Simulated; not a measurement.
CoO: a faulty run and its cure

Intended: CoO, PBE, plane waves and PAW. The input:

```yaml
crystal:
  lattice:
    - [-1.5080001529, 1.5080001529, 2.1072499549]
    - [1.5080001529, -1.5080001529, 2.1072499549]
    - [1.5080001529, 1.5080001529, -2.1072499549]
  atoms:
    - { symbol: Co, position: [0.0, 0.0, 0.0], spin: 2.73 }
    - { symbol: O, position: [0.5, 0.5, 0.0], spin: 0.35 }
basis:
  ecutwfc: 420
kpoints:
  mp_grid: { grid: [20, 20, 20] }
hamiltonian:
  xc: pbe
  hubbard: { sites: [{ species: O, l: f, u_eff: 4.0 }] }
scf:
  occupations: { method: gaussian, width: 0.1 }
output:
  forces: true
  stress: true
  eigenvalues: true
  populations: true
magnetization:
  spin_polarized: true
```

Command:

```bash
dft run input.yaml --threads 1 --pin off --max-ram 2560MiB --backend cpu --events-out ev --progress --plain --runs-dir out
```

Output, shortened:

```text
Error: inconsistent input (hamiltonian.hubbard.sites[].l, hamiltonian.hubbard.sites[].shell): the file of O doesn't list 4f, and it can't be added: PBE doesn't bind the shell 4f of the free atom, whose level lies at +1.15 eV. Type an atom or ion with it (hamiltonian.pseudopotentials.projection_atoms), take another file or name another shell
```

Problem. What is the cause?
A. Starting moments without spin polarisation
B. A cutoff far under the potentials' need
C. An atom listed twice
D. A cutoff meant in rydberg typed as eV
E. A Hubbard U on a shell that the atom lacks

Solution. E. The term needs an orbital to project on. The cure is the entry removed.

Mended input, as a difference (which also takes the starting moments of the reference run):

```diff
 crystal:
   atoms:
-    - { symbol: Co, position: [0.0, 0.0, 0.0], spin: 2.73 }
-    - { symbol: O, position: [0.5, 0.5, 0.0], spin: 0.35 }
+    - { symbol: Co, position: [0.0, 0.0, 0.0], spin: 2.7 }
+    - { symbol: O, position: [0.5, 0.5, 0.0], spin: 0.34 }
 hamiltonian:
-  hubbard: { sites: [{ species: O, l: f, u_eff: 4.0 }] }
```

With the mended input the run converges and gives site moments (μB) Co +2.48, O +0.32, a pressure of 0.00 GPa.

The mended run took 47 s on 1 thread of Intel(R) Xeon(R) Processor @ 2.70GHz (shared host), peak memory 0.65 GiB.